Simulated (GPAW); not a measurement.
Crystal: CuO.

```
CELL_PARAMETERS angstrom
4.16094 0.00000 0.00000
0.00000 4.16094 0.00000
0.00000 0.00000 3.88764
ATOMIC_POSITIONS crystal
Cu 0.50000 0.00000 0.50000
Cu 0.00000 0.50000 0.50000
Cu 0.00000 0.00000 0.00000
O 0.00000 0.00000 0.50000
O 0.50000 0.00000 0.00000
O 0.00000 0.50000 0.00000
```

Measurements of this composition are mostly on another form, of space group No. 15.

| Quantity | Value |
| --- | --- |
| Program | GPAW 26.7.0 |
| Task | relaxation of cell and atoms |
| Functional | PBE |
| Potentials or basis | GPAW PAW data sets (gpaw-data 1.2.1) |
| Cutoff | 800 eV |
| Basis | pw |
| k mesh | 4 × 4 × 4 |
| Occupations | fermi-dirac, width 0.05 eV |
| Spin | no spin polarisation |

At the start: pressure 3.8 GPa; volume 11.22 Å³/atom.

Question: How do energy, volume and symmetry change on relaxing?

Answer: Over 9 steps the energy falls by 4.7 meV/atom and the volume is 11.59 Å³/atom (+3.3 %); space group P4/mmm (No. 123, to 0.05 Å).

The path:
| step | energy change (eV) | largest force (eV/Å) | pressure (GPa) | volume (Å³) |
| --- | --- | --- | --- | --- |
| 1 | 0.0000 | 0.0000 | 3.77 | 67.31 |
| 2 | -0.0035 | 0.0000 | 3.45 | 67.44 |
| 3 | -0.0241 | 0.0000 | 0.23 | 68.80 |
| 4 | -0.0244 | 0.0000 | 0.12 | 68.86 |
| 5 | -0.0251 | 0.0000 | -0.12 | 69.00 |
| 6 | -0.0262 | 0.0000 | -0.37 | 69.20 |
| 7 | -0.0277 | 0.0000 | -0.54 | 69.45 |
| 8 | -0.0284 | 0.0000 | -0.40 | 69.58 |
| 9 | -0.0284 | 0.0000 | -0.14 | 69.51 |

Final structure:
```
Cu O
1.0
     4.22350    0.00000    0.00000
     0.00000    4.22350    0.00000
     0.00000    0.00000    3.89699
Cu O
3 3
Direct
  0.50000 0.00000 0.50000
  0.00000 0.50000 0.50000
  0.00000 0.00000 0.00000
  0.00000 0.00000 0.50000
  0.50000 0.00000 0.00000
  0.00000 0.50000 0.00000
```

Caveat: the k mesh is coarse (spacing up to 0.40 Å⁻¹), so the values aren't converged; with this Cu data set, volumes or pressures lay over 1.5 % or 2 GPa off other programs in two to four cells of ten; the real-space grid changes only in steps as the cell moves; an odd number of electrons without spin polarisation forces a metal; a magnetic or distorted state may lie lower; the run has no spin polarisation.

A run of the PBE cell relaxation behind this (6 atoms in its input) took 10 min of wall time on one thread of Arm Neoverse V1. The host was shared, so the time is rough.
